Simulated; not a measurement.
The system is BaF2 (Frankdicksonite).

```
Ba F
1.0
     0.00000    3.10005    3.10005
     3.10005    0.00000    3.10005
     3.10005    3.10005    0.00000
Ba F
1 2
Cartesian
  0.0000 0.0000 0.0000
  4.6501 4.6501 4.6501
  1.5500 1.5500 1.5500
```

```yaml
Program: an electronic-structure code
Task: relaxation of cell and atoms
Functional: PBE
Potentials_or_basis: JTH PAW
Cutoff: "1500 eV (not typed: the program's choice for these potentials)"
k_mesh: 8 × 8 × 8
Occupations: fermi-dirac, width 0.05 eV
Spin: no spin polarisation
```

At the start: volume 19.86 Å³/atom.

Task: Where does the relaxation end?

Result: It ends after 3 steps and the volume is 20.64 Å³/atom (+3.9 %); space group Fm-3m (No. 225, to 0.05 Å).

Step by step:
```
step  energy change (eV)  largest force (eV/Å)  volume (Å³)
   1              0.0000                0.0000        59.58
   2             -0.0151                0.0000        61.92
   3             -0.0155                0.0000        61.92
```

Final structure:
```xyz
3
Lattice="0.0000 3.1400 3.1400 3.1400 0.0000 3.1400 3.1400 3.1400 0.0000" Properties=species:S:1:pos:R:3 pbc="T T T"
Ba    0.0000    0.0000    0.0000
F     4.7100    4.7100    4.7100
F     1.5700    1.5700    1.5700
```

Caveat: this barium file gives pressures and gaps apart from those of other sets; the plane-wave basis is chosen anew once the cell has moved, so the energies of steps on either side of that aren't comparable.

Cost: the PBE cell relaxation behind this (3 atoms in its input) took 17 s of wall time on 2 threads of Arm Neoverse V2, with a peak memory of 0.62 GiB. Launch command: `dft run input.yaml --threads 2 --pin off --max-ram 5632MiB --backend cpu --events-out ev --progress --plain --runs-dir out`. The host was shared, so the time is rough. The program was a development build.
